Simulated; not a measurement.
GaFe3 (Pm-3m); volume scaled by 0.86.

```xyz
4
Lattice="3.5195 0.0000 0.0000 0.0000 3.5195 0.0000 0.0000 0.0000 3.5195" Properties=species:S:1:pos:R:3 pbc="T T T"
Ga    0.0000    0.0000    0.0000
Fe    0.0000    1.7598    1.7598
Fe    1.7598    0.0000    1.7598
Fe    1.7598    1.7598    0.0000
```

The reference geometry is a structure as deposited in COD; nothing is relaxed.

Functional, mesh and filling: PBE, 9×9×9 k mesh, Fermi–Dirac smearing of 0.03 eV. PAW means the program on its default frozen-core files. Site moments are integrated in spheres about the atoms. Start moments (μB): Fe2 3, Fe3 3, Fe4 3.

Iteration by iteration:

```json
{"iteration": "1", "Harris–Foulkes energy less the last (meV)": "450.269", "density residual (eV)": "3.9e+00", "M (μB)": "6.3019", "∫|m| (μB)": "6.5279"}
{"iteration": "2", "Harris–Foulkes energy less the last (meV)": "1901.241", "density residual (eV)": "6.5e-01", "M (μB)": "6.6524", "∫|m| (μB)": "6.9264"}
{"iteration": "3", "Harris–Foulkes energy less the last (meV)": "872.424", "density residual (eV)": "3.4e-01", "M (μB)": "6.7242", "∫|m| (μB)": "7.0394"}
{"iteration": "4", "Harris–Foulkes energy less the last (meV)": "-23.447", "density residual (eV)": "2.2e-01", "M (μB)": "6.6153", "∫|m| (μB)": "6.9798"}
{"iteration": "5", "Harris–Foulkes energy less the last (meV)": "14.338", "density residual (eV)": "9.5e-02", "M (μB)": "6.4464", "∫|m| (μB)": "6.8079"}
{"iteration": "6", "Harris–Foulkes energy less the last (meV)": "-34.883", "density residual (eV)": "2.5e-02", "M (μB)": "6.5248", "∫|m| (μB)": "6.8952"}
{"iteration": "7", "Harris–Foulkes energy less the last (meV)": "0.460", "density residual (eV)": "7.7e-03", "M (μB)": "6.4787", "∫|m| (μB)": "6.8441"}
{"iteration": "8", "Harris–Foulkes energy less the last (meV)": "-0.083", "density residual (eV)": "7.8e-04", "M (μB)": "6.4962", "∫|m| (μB)": "6.8638"}
{"iteration": "9", "Harris–Foulkes energy less the last (meV)": "-0.065", "density residual (eV)": "7.9e-05", "M (μB)": "6.4900", "∫|m| (μB)": "6.8571"}
{"iteration": "10", "Harris–Foulkes energy less the last (meV)": "-0.008", "density residual (eV)": "2.2e-05", "M (μB)": "6.4918", "∫|m| (μB)": "6.8588"}
{"iteration": "11", "Harris–Foulkes energy less the last (meV)": "-0.001", "density residual (eV)": "2.5e-06", "M (μB)": "6.4926", "∫|m| (μB)": "6.8596"}
{"iteration": "12", "Harris–Foulkes energy less the last (meV)": "0.000", "density residual (eV)": "1.9e-08", "M (μB)": "6.4930", "∫|m| (μB)": "6.8600"}
{"iteration": "13", "Harris–Foulkes energy less the last (meV)": "0.000", "density residual (eV)": "1.3e-09", "M (μB)": "6.4930", "∫|m| (μB)": "6.8600"}
```

Site moments (μB): Ga1 -0.08, Fe2 2.19, Fe3 2.19, Fe4 2.19. Cell moment 6.49 μB.

The magnetic state is the one that this cell and start allow. It needn't be the compound's measured order, which may need a larger cell or be absent.

Cost: the run behind this (4 atoms in its input) took 7.2 s of wall time on 2 threads of Arm Neoverse V1, with a peak memory of 0.44 GiB. The command was `dft run input.yaml --threads 2 --pin off --max-ram 6144MiB --backend cpu --events-out ev --progress --plain --runs-dir out`. The host was shared with other jobs. The program was a development build.
